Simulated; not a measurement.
Ge$_{2}$Pt: how the plane-wave cutoff moves the results

Level of theory: DFT PBE, scalar-relativistic, plane waves, PAW.

```
Ge Pt
1.0
     5.82360    0.02045   -0.01820
     0.02193    6.19640    0.01195
    -0.00918    0.00562    2.93179
Ge Pt
4 2
Direct
  0.16151 0.61191 0.05795
  0.84332 0.37522 0.01718
  0.32270 0.10315 0.50879
  0.66240 0.85708 0.50991
  0.98624 0.01373 0.99675
  0.49750 0.48002 0.52551
```

- Γ-centred k-mesh: 6×6×10
- occupation rule: Gaussian smearing, 0.1 eV
- spin treatment: unpolarised
- valence charge of the PAW sets: Ge 14, Pt 18

The atoms stay fixed while the plane-wave cutoff is varied. ΔE is the energy extrapolated to zero smearing, less that of the reference run (600 eV). The cell was strained and its atoms displaced at random, so that forces don't vanish. Spin–orbit coupling is left out. Pressure is positive in compression and holds a correction for the finite cutoff (Pulay stress).

Times are rough; the reference took 2.2 min on 1 thread of Intel(R) Xeon(R) Processor @ 2.70GHz (shared host), peak memory 1.3 GiB.

| cutoff (eV) | ΔE (meV/atom) | P (GPa) | largest change of a force component (eV/Å) | plane waves at Γ | wall time (s) |
| --- | --- | --- | --- | --- | --- |
| 200 | 9124 | -0.26 | 0.356 | 691 | 44 |
| 250 | 1346 | 4.22 | 0.147 | 951 | 38 |
| 300 | 140 | 4.97 | 0.037 | 1235 | 58 |
| 350 | 9.88 | 4.75 | 0.004 | 1573 | 61 |
| 420 | 1.67 | 4.71 | 0.001 | 2057 | 83 |
| 600 | 0.00 | 4.70 | 0.000 | 3511 | 130 |